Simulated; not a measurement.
Runs of the program on BeSe. The structure is cubic, space group F-43m (No. 216). Conventional cell: a = 5.070 Å, b = 5.070 Å, c = 5.070 Å, α = 90.00°, β = 90.00°, γ = 90.00°. Se (site symmetry -43m) is surrounded by 4 Be at 2.20 Å. Be (site symmetry -43m) has 4 Se at 2.20 Å as nearest neighbours.

```tsv
task	level	potentials or basis	k mesh	cutoff (eV)	basis error allowed	gap on the mesh (eV)	pressure (GPa)	V0 of scaled cells (Å³/atom)	B0 (GPa)
equation of state	LDA	all-electron LAPW, scalar-relativistic	9 × 9 × 9	-	0.001 eV/atom	-	-	16.40	84
equation of state	PBEsol	all-electron LAPW, scalar-relativistic	9 × 9 × 9	-	0.001 eV/atom	-	-	(a)	80
single point	HSE06	all-electron PAW datasets made for the crystal	6 × 6 × 6	380	-	(b)	4.0	-	-
single point	PBE0	all-electron PAW datasets made for the crystal	6 × 6 × 6	380	-	4.05	4.0	-	-
```

Alike in all rows: no spin polarisation; cell as given; smearing fermi-dirac 0.05 eV.

Q: Estimate the missing entries.

A: (a) 16.86; (b) 3.36.

A k mesh can miss the band edges, and the runs leave out spin-orbit coupling on Se.

Runs at the PBE level aren't shown here.

Wall-clock times with 2 atoms in the input: LDA equation of state, 48 s; PBEsol equation of state, 56 s; HSE06 single point, 70 s; PBE0 single point, 97 s. They ran on one thread of Arm Neoverse V1 or Intel Xeon at 2.7 GHz. The times give a sense of scale, and aren't a controlled comparison. The hosts were shared, so the times are rough. The program was a development build.
